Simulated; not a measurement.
# Calculated K-41 nuclear quadrupole resonance for K3SbS4

Cell: a computed structure from the Materials Project (it need not be an observed phase).

Space group Cmc2_1 (No. 36); a = 10.6960, b = 11.4249, c = 7.7326 Å.

```csv
site,Wyckoff,site symmetry,x,y,z
K1,4a,m..,0.5000,0.8027,0.0199
K3,8b,1,0.7795,0.9650,0.5131
Sb,4a,m..,0.5000,0.7428,0.5185
S9,4a,m..,0.5000,0.0737,0.1573
S11,4a,m..,0.5000,0.4077,0.2266
S13,8b,1,0.3207,0.2740,0.8446
```

One atom of each set is listed; the run and its k-mesh use a cell of 16 atoms with edges of 7.83, 7.83, 7.73 Å.

Computed with an electronic-structure code: DFT, PBE, plane waves and PAW, scalar-relativistic, 420 eV cutoff, Γ-centred 4×4×4 k-points, Fermi–Dirac smearing 0.02 eV.

K-41: I = 3/2, Q = 73.40 mb (year-2017 value). Static lattice, zero field.

Problem. At which frequencies do the K-41 NQR lines lie?

Solution. For I = 3/2 there is one line, ν = (|C_Q|/2)(1 + η²/3)^½.

```json
{"site": "K1", "atoms": "2", "V_zz (10²¹ V/m²)": "-2.06", "C_Q (MHz)": "-3.66", "η": "0.17", "line frequencies (MHz)": "1.84"}
{"site": "K3", "atoms": "4", "V_zz (10²¹ V/m²)": "-1.99", "C_Q (MHz)": "-3.54", "η": "0.28", "line frequencies (MHz)": "1.79"}
```

Problem. And for K-39 (I = 3/2, Q = 60.30 mb) on K1?

Solution. C_Q scales with Q to -3.01 MHz, with lines at 1.51 MHz.

The run behind this (16 atoms in its input) took 2.1 min of wall time on one thread of Arm Neoverse V1. The command was `dft run input.yaml --threads 1 --pin off --max-ram 2560MiB --backend cpu --events-out ev --progress --plain --runs-dir out`. The host was shared, and the program was a development build.
